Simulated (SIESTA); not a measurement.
Crystal: YN.

```
Y N
1.0
     0.00000    2.64799    2.64799
     2.64799    0.00000    2.64799
     2.64799    2.64799    0.00000
Y N
1 1
Direct
  0.00000 0.00000 0.00000
  0.25000 0.25000 0.25000
```

The cell comes from a database or a generator and needn't be the stable form of this composition.

| Item | Value |
| --- | --- |
| Program | SIESTA 5.4.2 |
| Task | single point |
| Functional | PBE |
| Potentials or basis | PseudoDojo 0.4 standard (PBE files) |
| Basis | DZP (energy shift 0.002 Ry; radii capped at 9.5 bohr) |
| Grid cutoff | 800 Ry |
| Energy shift | 0.002 Ry |
| k mesh | 9 × 9 × 9 |
| Occupations | fermi-dirac, width 0.05 eV |
| Spin | no spin polarisation |

On this cell: pressure 0.8 GPa; largest force zero by symmetry; band gap on the k mesh 2.26 eV, indirect (least direct gap 2.27 eV).

The same run follows on a disturbed copy (atoms moved at random, drawn with an rms of 0.05 Å):

```
CELL_PARAMETERS angstrom
0.00000 2.64799 2.64799
2.64799 0.00000 2.64799
2.64799 2.64799 0.00000
ATOMIC_POSITIONS crystal
Y 0.00642 0.00506 0.99128
N 0.24980 0.25793 0.24602
```

Task: What does the disturbed cell give?

Result: The energy moves by +1.1 meV/atom; pressure 0.8 GPa; largest force 0.188 eV/Å; band gap on the k mesh 2.25 eV, indirect (least direct gap 2.26 eV).

Forces on the atoms (eV/Å):
```
Y    0.164 -0.039 -0.080
N   -0.165  0.037  0.080
```

Stress tensor (GPa, compression positive):
```
 0.76  0.28  0.15
 0.28  0.78 -0.57
 0.15 -0.57  0.78
```

Caveats: semicore shells carry a single zeta, which can move pressures by several GPa and volumes by a few percent; an odd mesh through Γ misses points on the zone boundary, where band edges often lie; the basis of atomic orbitals isn't converged, which shifts pressures, moduli and gaps.

Cost: of two timed runs behind this (PBE single point; inputs of 2 atoms), the shorter needed 65 s of wall time and the longer 68 s, on one thread of Arm Neoverse V1. Launch command of the longer: `siesta YN.fdf > YN.out 2>&1`. The hosts were shared, so the times are rough.
